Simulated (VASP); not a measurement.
RbHO:

```
Rb H O
1.0
     4.17236    0.00000    0.00000
     0.00000    4.15620    0.00000
    -1.45568    0.00000    5.77173
Rb H O
2 2 2
Direct
  0.17334 0.25000 0.28828
  0.82666 0.75000 0.71172
  0.47785 0.25000 0.92235
  0.52215 0.75000 0.07765
  0.32904 0.25000 0.76989
  0.67096 0.75000 0.23011
```

The cell comes from a database or a generator and needn't be the stable form of this composition.

- Program: VASP 6.6.1
- Task: relaxation of cell and atoms
- Functional: PBE
- Potentials or basis: VASP PAW PBE potentials, release 64 (Rb_sv, H, O)
- Cutoff: 600 eV
- k mesh: 6 × 6 × 4
- Occupations: methfessel-paxton, width 0.05 eV
- Spin: no spin polarisation

At the start: pressure 1.7 GPa; volume 16.68 Å³/atom.

Q: Where does the relaxation end?

A: Over 22 steps the energy falls by 6.5 meV/atom and the volume is 18.09 Å³/atom (+8.4 %); space group P2_1/m (No. 11, to 0.05 Å).

Step by step:
| step | energy change (eV) | largest force (eV/Å) | pressure (GPa) | volume (Å³) |
| --- | --- | --- | --- | --- |
| 1 | 0.0000 | 0.3765 | 1.71 | 100.09 |
| 2 | 0.0467 | 1.6386 | -0.89 | 102.68 |
| 3 | -0.0068 | 0.2406 | 0.97 | 100.74 |
| 4 | -0.0195 | 0.1833 | 0.49 | 102.87 |
| 5 | -0.0250 | 0.0825 | -0.20 | 106.45 |
| 6 | -0.0254 | 0.1020 | -0.08 | 105.75 |
| 7 | -0.0257 | 0.2419 | 0.17 | 105.61 |
| 8 | -0.0259 | 0.1733 | 0.09 | 105.65 |
| 9 | -0.0262 | 0.1680 | 0.10 | 105.63 |
| 10 | -0.0272 | 0.1518 | 0.12 | 105.57 |
| 11 | -0.0289 | 0.1196 | 0.17 | 105.46 |
| 12 | -0.0312 | 0.0534 | 0.28 | 105.22 |
| 13 | -0.0312 | 0.0821 | 0.50 | 104.75 |
| 14 | -0.0319 | 0.0420 | 0.39 | 104.99 |
| 15 | -0.0332 | 0.0323 | 0.34 | 105.38 |
| 16 | -0.0359 | 0.0194 | 0.20 | 106.59 |
| 17 | -0.0374 | 0.0678 | -0.05 | 109.01 |
| 18 | -0.0375 | 0.0580 | 0.00 | 108.50 |
| 19 | -0.0333 | 0.4638 | -0.52 | 109.10 |
| 20 | -0.0376 | 0.0318 | -0.08 | 108.58 |
| 21 | -0.0381 | 0.0260 | -0.05 | 108.57 |
| 22 | -0.0390 | 0.0164 | 0.03 | 108.52 |

Final structure:
```yaml
crystal:
  lattice:
    - [4.21927, 0.00000, -0.02215]
    - [0.00000, 4.25299, 0.00000]
    - [-1.50165, 0.00000, 6.05561]
  atoms:
    - { symbol: Rb, position: [0.17364, 0.25000, 0.29240] }
    - { symbol: Rb, position: [0.82636, 0.75000, 0.70760] }
    - { symbol: H, position: [0.45959, 0.25000, 0.90490] }
    - { symbol: H, position: [0.54041, 0.75000, 0.09510] }
    - { symbol: O, position: [0.31825, 0.25000, 0.75581] }
    - { symbol: O, position: [0.68175, 0.75000, 0.24419] }
```

Time and hardware: the PBE cell relaxation behind this (6 atoms in its input) took 43 min on one MPI rank of Intel Xeon Platinum 8259CL (Skylake/Cascade Lake). Command: `mpirun -np 1 vasp_std > vasp.out`. The host was shared, so the time is rough.
